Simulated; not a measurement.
**Straining HfH2**

Computed with DFT PBE, scalar-relativistic, plane waves, PAW. Settings: 420 eV cutoff, 10×10×8 k-mesh, Gaussian smearing of 0.10 eV, no spin polarisation.

Starting point, cell and atoms relaxed:

```xyz
6
Lattice="3.4912 0.0000 0.0000 0.0000 3.4912 0.0000 0.0000 0.0000 4.3084" Properties=species:S:1:pos:R:3 pbc="T T T"
Hf    0.0000    0.0000    0.0000
Hf    1.7456    1.7456    2.1542
H     0.0000    1.7456    1.0771
H     1.7456    0.0000    1.0771
H     1.7456    0.0000    3.2313
H     0.0000    1.7456    3.2313
```

Deformation: all cell vectors scaled alike, the atoms relaxed, all within the symmetry that the strain leaves. Energies are extrapolated to zero smearing. On this cell's mesh the reference holds a stress of up to 0.46 GPa.

Spin–orbit coupling is left out, which can shift energies with elements as heavy as these.

| strain (%) | ΔE (meV/atom) | a (Å) | b (Å) | c (Å) |
| --- | --- | --- | --- | --- |
| -3.0 | 35.2 | 3.386 | 3.386 | 4.179 |
| -2.0 | 15.1 | 3.421 | 3.421 | 4.222 |
| -1.0 | 3.6 | 3.456 | 3.456 | 4.265 |
| +0.0 | 0.0 | 3.491 | 3.491 | 4.308 |
| +1.0 | 3.5 | 3.526 | 3.526 | 4.352 |
| +2.0 | 13.7 | 3.561 | 3.561 | 4.395 |
| +3.0 | 29.9 | 3.596 | 3.596 | 4.438 |

Problem. What stiffness (1/V) d²E/dε² at zero strain does a cubic fit over all points give?

Solution. A cubic fit gives (1/V) d²E/dε² = 1324 GPa at zero strain (nine times the bulk modulus at fixed shape).

Run times: 7 of the runs behind this (PBE single point; inputs of 6 atoms) needed 7.1 to 9.5 s of wall time each (median 8 s), on one thread (processor not recorded). The program was a development build.
